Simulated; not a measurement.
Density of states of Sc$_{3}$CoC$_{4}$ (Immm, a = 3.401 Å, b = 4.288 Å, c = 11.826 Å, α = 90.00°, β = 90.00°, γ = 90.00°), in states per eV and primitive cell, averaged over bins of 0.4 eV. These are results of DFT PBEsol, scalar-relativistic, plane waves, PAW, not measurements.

Cutoff 420 eV; k points 14×14×14 on the computed 8-atom cell (Γ-centred); Gaussian smearing, width 0.10 eV; no spin polarisation.

The cell is relaxed at this level. The states (both spins) are summed by tetrahedra on a 21×21×21 mesh at the self-consistent density. Energies are bin centres; the table starts no lower than −8 eV and ends at 6 eV, or lower where the solved bands end.

It is a metal at this level.

| E − E_F (eV) | total | Sc 3d | C 2p | Co 3d | C 2s |
| --- | --- | --- | --- | --- | --- |
| -7.85 | 1.86 | 0.25 | 0.57 | 0.08 | 0.77 |
| -7.45 | 3.35 | 0.45 | 0.88 | 0.34 | 1.52 |
| -7.05 | 0.49 | 0.06 | 0.15 | 0.03 | 0.21 |
| -6.65 | 0.40 | 0.04 | 0.22 | 0.01 | 0.07 |
| -6.25 | 1.39 | 0.16 | 0.87 | 0.05 | 0.08 |
| -5.85 | 2.49 | 0.28 | 1.64 | 0.11 | 0.09 |
| -5.45 | 2.96 | 0.34 | 2.03 | 0.14 | 0.10 |
| -5.05 | 2.96 | 0.33 | 1.96 | 0.23 | 0.14 |
| -4.65 | 7.44 | 0.80 | 4.71 | 1.35 | 0.26 |
| -4.25 | 3.67 | 0.63 | 2.46 | 0.34 | 0.10 |
| -3.85 | 2.17 | 0.40 | 1.38 | 0.18 | 0.09 |
| -3.45 | 4.09 | 0.65 | 2.83 | 0.29 | 0.12 |
| -3.05 | 3.02 | 0.50 | 1.70 | 0.53 | 0.09 |
| -2.65 | 4.00 | 0.81 | 1.15 | 1.62 | 0.07 |
| -2.25 | 6.22 | 1.01 | 1.27 | 3.54 | 0.04 |
| -1.85 | 4.71 | 0.96 | 1.05 | 2.39 | 0.06 |
| -1.45 | 4.65 | 1.02 | 1.02 | 2.28 | 0.06 |
| -1.05 | 6.12 | 1.62 | 1.30 | 2.83 | 0.10 |
| -0.65 | 5.43 | 1.53 | 1.58 | 1.98 | 0.08 |
| -0.25 | 2.87 | 0.94 | 0.88 | 0.90 | 0.02 |
| 0.15 | 2.92 | 1.22 | 0.74 | 0.84 | 0.02 |
| 0.55 | 2.09 | 1.12 | 0.41 | 0.45 | 0.03 |
| 0.95 | 3.38 | 1.74 | 0.75 | 0.74 | 0.04 |
| 1.35 | 3.58 | 1.87 | 0.64 | 0.88 | 0.07 |
| 1.75 | 2.58 | 1.71 | 0.40 | 0.32 | 0.03 |
| 2.15 | 4.16 | 2.98 | 0.58 | 0.33 | 0.05 |
| 2.55 | 4.03 | 3.01 | 0.50 | 0.29 | 0.04 |
| 2.95 | 5.08 | 3.92 | 0.56 | 0.31 | 0.10 |
| 3.35 | 6.03 | 4.83 | 0.59 | 0.27 | 0.14 |
| 3.75 | 5.38 | 4.37 | 0.58 | 0.17 | 0.14 |
| 4.15 | 6.96 | 5.65 | 0.77 | 0.16 | 0.19 |
| 4.55 | 6.98 | 5.55 | 0.79 | 0.14 | 0.30 |
| 4.95 | 4.62 | 3.52 | 0.65 | 0.06 | 0.20 |
| 5.35 | 4.52 | 3.11 | 0.84 | 0.06 | 0.30 |
| 5.75 | 8.42 | 5.19 | 1.70 | 0.10 | 0.90 |

The columns after the total are the main Löwdin projections on the occupied valence shells of the potentials; 5 others are left out. The rest of the total lies in those, in shells that are empty in the free atom, which aren't projected, and between the atoms.

Spin polarisation was left out, and a magnetic state may lie lower.

A ferromagnetic start lost its moments in a first run, so spin was left out; other magnetic orders weren't tried.

Cost: 1 run of about 11 core-minutes, on Intel Xeon Platinum 8259CL (Skylake/Cascade Lake) (shared hosts).